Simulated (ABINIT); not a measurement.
A run of ABINIT 10.8.3 (patched build) is set up as follows.

The input run.abi:

```
ndtset 2

pp_dirpath "./"
pseudos "Ta.upf, Se.upf"

acell 6.6326508515 6.6326508516 12.4714343589
rprim
     1.0000000000     0.0000000000     0.0000000000
    -0.5000000000     0.8660254038     0.0000000000
     0.0000000000     0.0000000000     1.0000000000
ntypat 2
znucl 73 34
natom 3
typat 1 2 2
xred
     0.0000000000     0.0000000000     0.0000000000
     0.3333333333     0.6666666667     0.2466072700
     0.6666666667     0.3333333333     0.7533927300

ecut 1170.089609 eV

ixc 11

occopt 3
tsmear 0.00183747

nstep 100

iomode 3
prtwf 0
prteig 0
prtebands 0
enunit 1
prtden1 1
prtvha1 1
prtvclmb1 1
prtpot1 1
prtelf1 1

kptopt1 1
ngkpt1 7 7 3
nshiftk1 1
shiftk1 0.0 0.0 0.0
nband1 36
tolvrs1 1.0e-10

iscf2 -2
getden2 1
nband2 42
nbdbuf2 4
tolwfr2 1.0e-11
kptopt2 -7
ndivsm2 6
prteig2 1
prtvol2 -3
kptbounds2
     0.0000000000     0.0000000000     0.0000000000
     0.5000000000     0.0000000000     0.0000000000
     0.3333333333     0.3333333333     0.0000000000
     0.0000000000     0.0000000000     0.0000000000
     0.0000000000     0.0000000000     0.5000000000
     0.5000000000     0.0000000000     0.5000000000
     0.3333333333     0.3333333333     0.5000000000
     0.0000000000     0.0000000000     0.5000000000
```

Potentials or basis: unnamed-code NC PBE.

Run with:

```console
$ abinit run.abi > log 2>&1
```

Predict the band gap on the k mesh.

none (metal or under the smearing width).

What does it give for the largest force?

0.329 eV/Å.

Estimate the pressure.

1.3 GPa.

Levels at the corners of the path, in eV from the Fermi level:
| point | band 27 | band 28 | band 29 | band 30 | band 31 | band 32 |
| --- | --- | --- | --- | --- | --- | --- |
| Γ | -1.36 | -0.19 | -0.19 | -0.09 | 0.10 | 0.10 |
| M | -3.35 | -3.08 | -1.71 | -0.91 | 2.04 | 2.54 |
| K | -3.44 | -3.44 | -3.14 | 1.19 | 1.73 | 1.73 |
| Γ | -1.36 | -0.19 | -0.19 | -0.09 | 0.10 | 0.10 |
| A | -3.22 | -0.28 | -0.28 | 0.09 | 0.09 | 0.66 |
| L | -3.44 | -2.21 | -1.53 | -1.20 | 2.04 | 2.53 |
| H | -3.51 | -3.27 | -3.27 | 1.21 | 1.21 | 1.21 |
| A | -3.22 | -0.28 | -0.28 | 0.09 | 0.09 | 0.66 |

Caveat: spin-orbit coupling is left out, which moves the levels of the heavy elements; this functional lacks dispersion, which binds the layers, so the pressure and a relaxed spacing across them are unreliable.

The PBE band structure behind this (3 atoms in its input) needed 12 min on one thread of Arm Neoverse V2. The host was shared with other jobs.
